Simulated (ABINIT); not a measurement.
# CuO (Tenorite) (C2/c) in ABINIT: further runs

One crystal, CuO (Tenorite), is run at these levels: LDA, PBE, PBEsol; tasks: single point.

Everything below comes from runs of ABINIT 10.8.3 (patched build). Logs are shortened: lines on timing, memory, paths and dates and some standing lists are left out, and cuts for length are marked. The log counts tension as positive stress, the text compression.

## 1. The structure

It takes space group C2/c (No. 15, monoclinic). Conventional cell: a = 4.684 Å, b = 3.423 Å, c = 5.129 Å, α = 90.00°, β = 99.54°, γ = 90.00°. Cu (site symmetry -1) has 4 O at 1.95 to 1.96 Å as nearest neighbours. O (site symmetry 2) is surrounded by 4 Cu at 1.95 to 1.96 Å.

## 2. Single point, LDA

run.abi

```
# Pseudopotentials
pp_dirpath "./"
pseudos "Cu.upf, O.upf"

# Structure
acell 5.4811209356 5.4811209356 9.692027348
rprim
     0.8073996500    -0.5900049196     0.0000000000
     0.8073996500     0.5900049196     0.0000000000
    -0.1657361228     0.0000000000     0.9861701362
ntypat 2
znucl 29 8
natom 4
typat 1 1 2 2
xred
     0.5000000000     0.0000000000     0.5000000000
     0.0000000000     0.5000000000     0.0000000000
     0.4184000000     0.5816000000     0.7500000000
     0.5816000000     0.4184000000     0.2500000000
chkprim 0
chksymtnons 0
tolsym 1.0e-6

# Plane-wave basis
ecut 38.0

# k points
kptopt 1
ngkpt 8 8 4
nshiftk 1
shiftk 0.0 0.0 0.0

# Exchange and correlation
ixc 7

# Bands and occupations
nband 30
occopt 3
tsmear 0.05 eV

# SCF cycle
nstep 100
tolvrs 1.0e-10

# Output
iomode 3
prtwf 0
prtden 0
prteig 0
prtebands 0
enunit 2
```

Potentials or basis: PseudoDojo NC SR LDA v0.4.1 standard.

Started as:

```sh
$ abinit run.abi > log 2>&1
```

run.abo:

```text
.Version 10.8.3 of ABINIT
 Symmetries : space group C2/c (# 15); Bravais mC (1-face-center monocl.)
================================================================================
 Values of the parameters that define the memory need of the present run
     intxc =       0    ionmov =       0      iscf =       7    lmnmax =       6
     lnmax =       6     mgfft =      54  mpssoang =       3    mqgrid =    3001
     natom =       4  nloc_mem =       1    nspden =       1   nspinor =       1
    nsppol =       1      nsym =       4    n1xccc =    2501    ntypat =       2
    occopt =       3   xclevel =       1
       mpw =        3079          nfft =       55296          nkpt =          78
================================================================================
================================================================================

--------------------------------------------------------------------------------
------------- Echo of variables that govern the present computation ------------
--------------------------------------------------------------------------------
 -outvars: echo values of preprocessed input variables --------
            acell      5.4811209356E+00  5.4811209356E+00  9.6920273480E+00 Bohr
              amu      6.35460000E+01  1.59994000E+01
          chkprim           0
      chksymtnons           0
             ecut      3.80000000E+01 Hartree
           enunit           2
                       outvar_i_n : Printing only first  50 k-points.
              ixc           7
                       outvar_i_n : Printing only first  50 k-points.
         kptrlatt        8    0    0      0    8    0      0    0    4
          kptrlen      3.87681094E+01
            natom           4
            nband          30
            ngfft          32      32      54
             nkpt          78
            nstep         100
             nsym           4
           ntypat           2
                       prtocc : prtvol=0, do not print more k-points.
           occopt           3
           prtden           0
        prtebands           0
           prteig           0
            prtwf           0
            rprim      8.0739965000E-01 -5.9000491960E-01  0.0000000000E+00
                       8.0739965000E-01  5.9000491960E-01  0.0000000000E+00
                      -1.6573612280E-01  0.0000000000E+00  9.8617013620E-01
          spgroup          15
           tolsym      1.00000000E-06
           tolvrs      1.00000000E-10
           tsmear      1.83746611E-03 Hartree
            typat      1  1  2  2
                       outvars : Printing only first  50 k-points.
           xangst      7.4591128620E-01 -8.5564999938E-01  2.5289346956E+00
                       1.1709249992E+00  8.5564999938E-01  0.0000000000E+00
                       1.7043294289E+00  2.7928415980E-01  3.7934020433E+00
                       2.1293431419E+00 -2.7928415980E-01  1.2644673478E+00
            xcart      1.4095680451E+00 -1.6169441585E+00  4.7789939649E+00
                       2.2127275625E+00  1.6169441585E+00  0.0000000000E+00
                       3.2207158490E+00  5.2777057332E-01  7.1684909474E+00
                       4.0238753663E+00 -5.2777057332E-01  2.3894969825E+00
             xred      5.0000000000E-01 -1.5095103929E-17  5.0000000000E-01
                      -1.7326724090E-17  5.0000000000E-01  0.0000000000E+00
                       4.1840000000E-01  5.8160000000E-01  7.5000000000E-01
                       5.8160000000E-01  4.1840000000E-01  2.5000000000E-01
            znucl       29.00000    8.00000

================================================================================

 chkinp: Checking input parameters for consistency.

================================================================================
== DATASET  1 ==================================================================

--- !DatasetInfo
iteration_state: {dtset: 1, }
dimensions: {natom: 4, nkpt: 78, mband: 30, nsppol: 1, nspinor: 1, nspden: 1, mpw: 3079, }
cutoff_energies: {ecut:  38.0, pawecutdg:  -1.0, }
electrons: {nelect:   5.00000000E+01, charge:   0.00000000E+00, occopt:   3.00000000E+00, tsmear:   1.83746611E-03, }
meta: {optdriver: 0, ionmov: 0, optcell: 0, iscf: 7, paral_kgb: 0, }
...

 Exchange-correlation functional for the present dataset will be:
  LDA: Perdew-Wang 92 LSD fit to Ceperley-Alder data - ixc=7
  J.P.Perdew and Y.Wang, PRB 45, 13244 (1992)

 Real(R)+Recip(G) space primitive vectors, cartesian coordinates (Bohr,Bohr^-1):
[... 70 lines left out ...]
xred      :
- [  5.0000E-01,  -1.5095E-17,   5.0000E-01, Cu]
- [ -1.7327E-17,   5.0000E-01,   0.0000E+00, Cu]
- [  4.1840E-01,   5.8160E-01,   7.5000E-01,  O]
- [  5.8160E-01,   4.1840E-01,   2.5000E-01,  O]
cartesian_forces: # hartree/bohr
- [  9.79968968E-20,  -0.00000000E+00,   1.64693952E-20, ]
- [  9.79968968E-20,  -0.00000000E+00,   1.64693952E-20, ]
- [ -2.18159820E-19,  -9.63632812E-03,  -5.47865428E-21, ]
- [  2.21660267E-20,   9.63632812E-03,  -2.74601361E-20, ]
force_length_stats: {min:   9.93711867E-20, max:   9.63632812E-03, mean:   4.81816406E-03, }
...

 Integrated electronic density in atomic spheres:
 ------------------------------------------------
 Atom  Sphere_radius  Integrated_density
    1        2.00000         17.30304271
    2        2.00000         17.30304271
    3        2.00000          6.17069069
    4        2.00000          6.17069069
================================================================================

 ----iterations are completed or convergence reached----

 Mean square residual over all n,k,spin=   53.271E-08; max=  11.890E-04
 reduced coordinates (array xred) for    4 atoms
       0.500000000000     -0.000000000000      0.500000000000
      -0.000000000000      0.500000000000      0.000000000000
       0.418400000000      0.581600000000      0.750000000000
       0.581600000000      0.418400000000      0.250000000000
 rms dE/dt=  1.7992E-02; max dE/dt=  3.1163E-02; dE/dt below (all hartree)
    1       0.000000000000      0.000000000000      0.000000000000
    2       0.000000000000      0.000000000000      0.000000000000
    3      -0.031162808921      0.031162808921      0.000000000000
    4       0.031162808921     -0.031162808921      0.000000000000

 cartesian coordinates (angstrom) at end:
    1      0.74591128619968    -0.85564999938101     2.52893469556067
    2      1.17092499922051     0.85564999938101     0.00000000000000
    3      1.70432942890978     0.27928415979796     3.79340204334100
    4      2.12934314193061    -0.27928415979796     1.26446734778033

 cartesian forces (hartree/bohr) at end:
    1      0.00000000000000    -0.00000000000000     0.00000000000000
    2      0.00000000000000    -0.00000000000000     0.00000000000000
    3     -0.00000000000000    -0.00963632811865    -0.00000000000000
    4      0.00000000000000     0.00963632811865    -0.00000000000000
 frms,max,avg= 3.9340145E-03 9.6363281E-03   0.000E+00  0.000E+00  0.000E+00 h/b

 cartesian forces (eV/Angstrom) at end:
    1      0.00000000000000    -0.00000000000000     0.00000000000000
    2      0.00000000000000    -0.00000000000000     0.00000000000000
    3     -0.00000000000000    -0.49551991507723    -0.00000000000000
    4      0.00000000000000     0.49551991507723    -0.00000000000000
 frms,max,avg= 2.0229516E-01 4.9551992E-01   0.000E+00  0.000E+00  0.000E+00 e/A
 length scales=  5.481120935600  5.481120935600  9.692027348000 bohr
              =  2.900484287355  2.900484287355  5.128799996531 angstroms
 Fermi (or HOMO) energy (hartree) =   0.24200   Average Vxc (hartree)=  -0.47409
 Eigenvalues (hartree) for nkpt=  78  k points:
 kpt#   1, nband= 30, wtk=  0.00391, kpt=  0.0000  0.0000  0.0000 (reduced coord)
  -3.86533   -3.86531   -2.32168   -2.32165   -2.32018   -2.31982   -2.30503   -2.30497
  -0.48149   -0.42981   -0.06289    0.03402    0.04948    0.12040    0.12584    0.12646
   0.13006    0.13423    0.14154    0.14777    0.15608    0.16282    0.16509    0.18350
   0.24977    0.27606    0.30381    0.45889    0.53549    0.72435
      occupation numbers for kpt#   1
   2.00000    2.00000    2.00000    2.00000    2.00000    2.00000    2.00000    2.00000
   2.00000    2.00000    2.00000    2.00000    2.00000    2.00000    2.00000    2.00000
   2.00000    2.00000    2.00000    2.00000    2.00000    2.00000    2.00000    2.00000
   0.02864    0.00000    0.00000    0.00000    0.00000    0.00000
 prteigrs : prtvol=0 or 1, do not print more k-points.

 Fermi (or HOMO) energy (eV) =   6.58503   Average Vxc (eV)= -12.90070
 Eigenvalues (   eV  ) for nkpt=  78  k points:
 kpt#   1, nband= 30, wtk=  0.00391, kpt=  0.0000  0.0000  0.0000 (reduced coord)
-105.18108 -105.18040  -63.17610  -63.17540  -63.13519  -63.12551  -62.72299  -62.72145
 -13.10191  -11.69578   -1.71140    0.92560    1.34646    3.27631    3.42422    3.44105
   3.53910    3.65249    3.85151    4.02096    4.24720    4.43058    4.49227    4.99338
   6.79661    7.51193    8.26712   12.48694   14.57147   19.71060
 prteigrs : prtvol=0 or 1, do not print more k-points.

--- !EnergyTerms
iteration_state     : {dtset: 1, }
comment             : Components of total free energy in Hartree
kinetic             :  1.95772460531122E+02
hartree             :  1.34912360468789E+02
xc                  : -5.41825921736409E+01
Ewald energy        : -2.48584466506362E+02
psp_core            :  1.02471018802460E+01
local_psp           : -3.77507736168586E+02
non_local_psp       : -7.25111931546008E+01
internal            : -4.11854065123033E+02
'-kT*entropy'       : -6.58259658159761E-04
total_energy        : -4.11854723382691E+02
total_energy_eV     : -1.12071379551981E+04
band_energy         : -4.14626579449923E+01
...

 Cartesian components of stress tensor (hartree/bohr^3)
  sigma(1 1)=  7.12712342E-04  sigma(3 2)=  0.00000000E+00
  sigma(2 2)=  5.39466122E-04  sigma(3 1)= -1.24840784E-05
  sigma(3 3)=  7.71453526E-04  sigma(2 1)=  0.00000000E+00

-Cartesian components of stress tensor (GPa)         [Pressure= -1.9846E+01 GPa]
- sigma(1 1)=  2.09687210E+01  sigma(3 2)=  0.00000000E+00
- sigma(2 2)=  1.58716413E+01  sigma(3 1)= -3.67294268E-01
- sigma(3 3)=  2.26969463E+01  sigma(2 1)=  0.00000000E+00

== END DATASET(S) ==============================================================
================================================================================

 -outvars: echo values of variables after computation  --------
            acell      5.4811209356E+00  5.4811209356E+00  9.6920273480E+00 Bohr
           etotal     -4.1185472338E+02
            fcart      9.7996896758E-20 -0.0000000000E+00  1.6469395208E-20
                       9.7996896758E-20 -0.0000000000E+00  1.6469395208E-20
                      -2.1815982018E-19 -9.6363281186E-03 -5.4786542825E-21
                       2.2166026663E-20  9.6363281186E-03 -2.7460136133E-20
            rprim      8.0739965000E-01 -5.9000491960E-01  0.0000000000E+00
                       8.0739965000E-01  5.9000491960E-01  0.0000000000E+00
                      -1.6573612280E-01  0.0000000000E+00  9.8617013620E-01
           strten      7.1271234208E-04  5.3946612245E-04  7.7145352563E-04
                       0.0000000000E+00 -1.2484078437E-05  0.0000000000E+00
           xangst      7.4591128620E-01 -8.5564999938E-01  2.5289346956E+00
                       1.1709249992E+00  8.5564999938E-01  0.0000000000E+00
                       1.7043294289E+00  2.7928415980E-01  3.7934020433E+00
                       2.1293431419E+00 -2.7928415980E-01  1.2644673478E+00
             xred      5.0000000000E-01 -1.5095103929E-17  5.0000000000E-01
                      -1.7326724090E-17  5.0000000000E-01  0.0000000000E+00
                       4.1840000000E-01  5.8160000000E-01  7.5000000000E-01
                       5.8160000000E-01  4.1840000000E-01  2.5000000000E-01
 Calculation completed.
```

Wall time 3.8 min (1 thread of Arm Neoverse V2, shared host); peak memory 0.17 GiB.

Results:

| Property | Result |
| --- | --- |
| Free energy | -11207.1380 eV |
| Largest force | 0.496 eV/Å |
| Band gap on the k mesh | none (metal or under the smearing width) |
| Valence electrons inside the program's atomic spheres | Cu 17.30; O 6.17 |

Forces in eV/Å, atoms in the order of the input:
```
Cu   0.000  0.000  0.000
Cu   0.000  0.000  0.000
O    0.000 -0.496  0.000
O    0.000  0.496  0.000
```

Levels at points of the mesh, in eV from the Fermi level:
```
           k point  band 22  band 23  band 24  band 25  band 26  band 27  band 28  band 29
(0.00, 0.00, 0.00)    -2.15    -2.09    -1.59     0.21     0.93     1.68     5.90     7.99
(0.50, 0.00, 0.00)    -1.53    -1.47    -1.34    -0.03     0.23     4.67     6.16     6.80
(0.50, 0.50, 0.00)    -2.06    -1.67    -1.14    -0.61     1.05     3.19     6.87     8.33
(0.00, 0.00, 0.50)    -2.17    -1.47    -1.47     0.21     0.21     3.86     3.86    11.50
(0.50, 0.00, 0.50)    -2.07    -1.67    -1.53    -0.08     0.74     4.96     6.36     7.88
(0.50, 0.50, 0.50)    -1.60    -1.23    -1.23    -0.44    -0.44     5.06     5.06     8.80
```

Caveat: the cutoff is too short for stress, so the log's stress isn't used; the run has no spin polarisation; semilocal functionals often make such compounds metallic where correlation or magnetic order opens a gap, which also shifts bond lengths. With open d or f shells a metallic result of LDA can be an artefact of self-interaction; +U or a hybrid may open a gap.

## 3. Single point, LDA

Edit run.abi of step 2 so:

```diff
@@ -5,7 +5,7 @@
 # Structure
-acell 5.4811209356 5.4811209356 9.692027348
+acell 3*1.0
 rprim
-     0.8073996500    -0.5900049196     0.0000000000
-     0.8073996500     0.5900049196     0.0000000000
-    -0.1657361228     0.0000000000     0.9861701362
+     4.4254551250    -3.2338883171     0.0000000000
+     4.4254551250     3.2338883171     0.0000000000
+    -1.6063190351     0.0000000000     9.5579879301
 ntypat 2
@@ -24,3 +24,3 @@
 # Plane-wave basis
-ecut 38.0
+ecut 1034.032677 eV
 
@@ -38,3 +38,3 @@
 occopt 3
-tsmear 0.05 eV
+tsmear 0.00183747
 
@@ -47,5 +47,8 @@
 prtwf 0
-prtden 0
 prteig 0
 prtebands 0
-enunit 2
+prtden 1
+prtvha 1
+prtvclmb 1
+prtpot 1
+prtelf 1
```

Potentials or basis: PseudoDojo NC SR LDA v0.4.1 standard.

Started as:

```sh
$ abinit run.abi > log 2>&1
```

run.abo:

```text
.Version 10.8.3 of ABINIT
 Symmetries : space group C2/c (# 15); Bravais mC (1-face-center monocl.)
================================================================================
 Values of the parameters that define the memory need of the present run
     intxc =       0    ionmov =       0      iscf =       7    lmnmax =       6
     lnmax =       6     mgfft =      54  mpssoang =       3    mqgrid =    3001
     natom =       4  nloc_mem =       1    nspden =       1   nspinor =       1
    nsppol =       1      nsym =       4    n1xccc =    2501    ntypat =       2
    occopt =       3   xclevel =       1
       mpw =        3079          nfft =       55296          nkpt =          78
================================================================================
================================================================================

--------------------------------------------------------------------------------
------------- Echo of variables that govern the present computation ------------
--------------------------------------------------------------------------------
 -outvars: echo values of preprocessed input variables --------
            acell      1.0000000000E+00  1.0000000000E+00  1.0000000000E+00 Bohr
              amu      6.35460000E+01  1.59994000E+01
          chkprim           0
      chksymtnons           0
             ecut      3.80000000E+01 Hartree
                       outvar_i_n : Printing only first  50 k-points.
              ixc           7
                       outvar_i_n : Printing only first  50 k-points.
         kptrlatt        8    0    0      0    8    0      0    0    4
[... 229 lines left out ...]
band_energy         : -4.14626579519813E+01
...

 Cartesian components of stress tensor (hartree/bohr^3)
  sigma(1 1)=  7.12712344E-04  sigma(3 2)=  0.00000000E+00
  sigma(2 2)=  5.39466125E-04  sigma(3 1)= -1.24840828E-05
  sigma(3 3)=  7.71453517E-04  sigma(2 1)=  0.00000000E+00

-Cartesian components of stress tensor (GPa)         [Pressure= -1.9846E+01 GPa]
- sigma(1 1)=  2.09687211E+01  sigma(3 2)=  0.00000000E+00
- sigma(2 2)=  1.58716414E+01  sigma(3 1)= -3.67294396E-01
- sigma(3 3)=  2.26969461E+01  sigma(2 1)=  0.00000000E+00

== END DATASET(S) ==============================================================
================================================================================

 -outvars: echo values of variables after computation  --------
            acell      1.0000000000E+00  1.0000000000E+00  1.0000000000E+00 Bohr
           etotal     -4.1185472338E+02
            fcart     -9.7996896759E-20 -0.0000000000E+00 -1.6469395211E-20
                      -9.7996896759E-20 -0.0000000000E+00 -1.6469395211E-20
                      -2.0773904391E-19 -9.6363280922E-03 -1.9562815760E-20
                       4.0373283743E-19  9.6363280922E-03  5.2501606182E-20
            rprim      4.4254551250E+00 -3.2338883171E+00  0.0000000000E+00
                       4.4254551250E+00  3.2338883171E+00  0.0000000000E+00
                      -1.6063190351E+00  0.0000000000E+00  9.5579879301E+00
           strten      7.1271234416E-04  5.3946612457E-04  7.7145351733E-04
                       0.0000000000E+00 -1.2484082784E-05  0.0000000000E+00
           xangst      7.4591128610E-01 -8.5564999943E-01  2.5289346956E+00
                       1.1709249992E+00  8.5564999943E-01  0.0000000000E+00
                       1.7043294288E+00  2.7928415981E-01  3.7934020434E+00
                       2.1293431419E+00 -2.7928415981E-01  1.2644673478E+00
             xred      5.0000000000E-01 -1.0728731168E-17  5.0000000000E-01
                      -7.0879119052E-18  5.0000000000E-01  0.0000000000E+00
                       4.1840000000E-01  5.8160000000E-01  7.5000000000E-01
                       5.8160000000E-01  4.1840000000E-01  2.5000000000E-01
 Calculation completed.
```

Wall time 4.5 min (1 thread of Arm Neoverse V1, shared host); peak memory 0.17 GiB.

What came out:

```
Free energy                                           : -11207.1380 eV
Largest force                                         : 0.496 eV/Å
Band gap on the k mesh                                : none (metal or under the smearing width)
Valence electrons inside the program's atomic spheres : Cu 17.30; O 6.17
```

Forces in eV/Å, atoms in the order of the input:
```
Cu   0.000  0.000  0.000
Cu   0.000  0.000  0.000
O    0.000 -0.496  0.000
O    0.000  0.496  0.000
```

Caveat: the cutoff is too short for stress, so the log's stress isn't used; the run has no spin polarisation; semilocal functionals often make such compounds metallic where correlation or magnetic order opens a gap, which also shifts bond lengths.

(Part 1 of 2 ends here.)
